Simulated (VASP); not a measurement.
A run of VASP 6.6.1:

The input INCAR:

```
SYSTEM = GaS
  PREC = Accurate
  ENCUT = 600
  EDIFF = 1E-7
  ISMEAR = 0
  SIGMA = 0.03
  LREAL = .FALSE.
  LASPH = .TRUE.
  NELM = 80
  ALGO = Normal
  ISIF = 3
  LWAVE = .FALSE.
  LCHARG = .FALSE.
  GGA = PE
  IVDW = 12
  IBRION = 2
  NSW = 90
  EDIFFG = -0.005
  LATTICE_CONSTRAINTS = .TRUE. .TRUE. .FALSE.
  KPAR = 2
```

File KPOINTS:

```
Automatic mesh
0
G
  12 12 1
  0 0 0
```

Contents of POSCAR:

```
GaS                                     
1.0
    3.5891713140      0.0000000000      0.0000000000
   -1.7945856570      3.1083135339      0.0000000000
    0.0000000000      0.0000000000     22.6500000000
  S               Ga            
     2     2
Direct
     0.3333333300000021    0.6666666699999979    0.3975435693562194
     0.3333333300000021    0.6666666699999979    0.6024564306437806
     0.6666666699999979    0.3333333300000021    0.4458841950503938
     0.6666666699999979    0.3333333300000021    0.5541158049496063
```

Potentials or basis: VASP PAW PBE potentials, release 64 (S, Ga_d).

Launch:

```sh
$ cat potpaw_PBE.64/S/POTCAR potpaw_PBE.64/Ga_d/POTCAR > POTCAR
$ mpirun -np 2 vasp_std > vasp.out
```

Hardware: 2 MPI ranks on Intel(R) Xeon(R) 6975P-C (Granite Rapids), with other jobs on the host.

Problem. Estimate the wall time of this run.

Solution. Run time: 89 s on 2 MPI ranks on Intel(R) Xeon(R) 6975P-C (Granite Rapids), on a shared host, peak memory 0.45 GiB a rank. Counts: scf iterations 25, k points 19, ion steps 1.
